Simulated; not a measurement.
**SrGaGeH: reading a single point**

```xyz
4
Lattice="4.2375 0.0000 0.0000 -2.1187 3.6698 0.0000 0.0000 0.0000 4.9872" Properties=species:S:1:pos:R:3 pbc="T T T"
Sr    0.0000    0.0000    0.0000
H     2.1190    1.2231    4.5164
Ge   -0.0002    2.4466    2.1954
Ga    2.1190    1.2231    2.7854
```

The numbers come from plane-wave PAW DFT: PBEsol, no spin polarisation, 420 eV, 9×9×7 Γ-centred k points, fermi-dirac occupations (width 0.1 eV). Nothing was relaxed.

- Electronic structure: The gap is 0.35 eV, direct at the points sampled.
- Contacts: H–Ga at 1.73 Å: least valence density 0.55 e/Å³ and ELF 0.52 there. Sr–H at 2.49 Å: least valence density 0.14 e/Å³ and ELF 0.10 there, a closed-shell (ionic or weak) contact. Ge–Ga at 2.52 Å: least valence density 0.40 e/Å³ and ELF 0.66 there, a shared, covalent-like contact. Both are smooth PAW fields, read partly inside the augmentation spheres.
- Formation energy: -0.53 eV an atom against the elements' usual phases (free molecules for gases, crystals otherwise, with no correction for O₂ or N₂), so it is bound against them; other compounds may still compete. Relaxing would lower it.
- Forces: The largest is on H2: 0.12 eV/Å, components (0.00, 0.00, 0.12). It makes 180° with the line to a nearest neighbour, Ga4 at 1.73 Å, pointing away from it.
- Stress: The pressure is -1.8 GPa (compression positive), so with the atoms held at these fractions the cell would first shrink.

Origin: a database entry at a rescaled volume. Caveats: the mesh misses a band edge that the path finds.

Time and hardware: the run behind this (4 atoms in its input) took 50 s of wall time on one thread (processor not recorded). The program was a development build.
